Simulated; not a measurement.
## Strain and the gap of Sr2H3I (P-3m1)

A 6-atom cell of Sr2H3I (P-3m1) from a materials database, relaxed with r2SCAN. The symmetry is P-3m1 (No. 164, trigonal); a = 4.236 Å, c = 7.674 Å in the conventional setting, 19.88 Å³ an atom. Sr is surrounded by 7 H at 2.46–2.80 Å and 3 I at 3.47 Å; H is surrounded by 6 Sr at 2.80 Å; H is surrounded by 4 Sr at 2.46–2.47 Å and 3 I at 3.67 Å; I is surrounded by 6 Sr at 3.47 Å and 6 H at 3.67 Å.

The axes x, y and z are those of this cell:
```yaml
crystal:
  lattice:
    - [4.23635, 0.00000, 0.00000]
    - [-2.11817, 3.66878, 0.00000]
    - [0.00000, 0.00000, 7.67383]
  atoms:
    - { symbol: Sr, position: [0.66667, 0.33333, 0.67852] }
    - { symbol: Sr, position: [0.33333, 0.66667, 0.32148] }
    - { symbol: H, position: [0.00000, 0.00000, 0.50000] }
    - { symbol: H, position: [0.66667, 0.33333, 0.35681] }
    - { symbol: H, position: [0.33333, 0.66667, 0.64319] }
    - { symbol: I, position: [0.00000, 0.00000, 0.00000] }
```

Unstrained: The PBE gap is indirect, 2.113 eV (A to k = (0.172, 0.174, -1/2)), below the direct gap of 2.726 eV at A. With r2SCAN the valence top lies at A and the conduction bottom at k = (0.172, 0.174, -1/2), 2.646 eV higher; the smallest vertical gap, at A, is 3.235 eV. The HSE06 gap is indirect, 2.995 eV (A to k = (0.172, 0.174, -1/2)), below the direct gap of 3.593 eV at A. Meshes: PBE 12×12×4, r2SCAN 12×12×4, HSE06 6×6×2. Strains are changes of length per length, and xy shears are angles. After each strain the atoms were relaxed again with r2SCAN within the symmetry that the strain leaves, so tilts or polar shifts that break it weren't tested; points keep the names that they have in the unstrained zone. The values are computed, spin-unpolarised, and not measurements.

Changes of the least gap in eV (an overlap counts as a negative gap):
```tsv
strain	volume change (%)	space group	PBE	r2SCAN	HSE06	energy rise, r2SCAN (meV/atom)
isotropic +5.25 % on every length	+16.6	P-3m1	-0.129	-0.142	-0.154	45.2
uniaxial -3.7 % along x	-3.7	C2/m	-0.073	-0.079	-0.078	6.5
xy shear, engineering strain (angle) +5.21 %	-0.1	P-1	-0.043	-0.051	-0.048	3.9
```

Isotropic +5.25 % on every length. HSE06: the gap goes from 2.995 to 2.841 eV (-0.154 eV); the edges go from A → (0.172, 0.174, -1/2) to A → (1/6, 0.172, -1/2). Stress change with r2SCAN, compression positive: xx -3.97, yy -3.97, zz -3.51 GPa.

Uniaxial -3.7 % along x, other directions held. HSE06: the gap goes from 2.995 to 2.917 eV (-0.078 eV); the edges go from A → (0.172, 0.174, -1/2) to A → (0.352, -0.177, -1/2). Stress change with r2SCAN, compression positive: xx +2.95, yy +0.99, zz +0.65, yz -0.41 GPa.

Xy shear, engineering strain (angle) +5.21 %. HSE06: the gap goes from 2.995 to 2.947 eV (-0.048 eV); the edges go from A → (0.172, 0.174, -1/2) to A → (0.169, -0.352, -0.495). Stress change with r2SCAN, compression positive: xx +0.17, yy +0.09, zz +0.10, xy -1.19, xz +0.50, yz -0.03 GPa.

Spin-orbit coupling is left out, which matters wherever the heavy atoms make up the band edges.

Where an edge lies off the special points, it is a point of the mesh or the k point where a search put PBE's edge or least direct gap, reused for the other functionals, whose own edges may lie a little apart.

Coordinates of k points refer to the reciprocal vectors of the primitive cell of the runs.

The meshes of the hybrids are coarse, so their gaps aren't converged to the digits shown.

Wall times with 6 atoms in the input: PBE single point (4 runs), 4.1 to 17 s each; r2SCAN single point (4 runs), 10 to 38 s each; HSE06 single point (4 runs), 49 to 82 s each. They ran on 4 threads of Arm Neoverse V1. Launch command: `dft run input.yaml --threads 4 --pin off --max-ram 4608MiB --backend cpu --events-out ev --progress --plain --runs-dir out`. Each time covers all that its run computed. The hosts were shared with other jobs. The program was a development build.
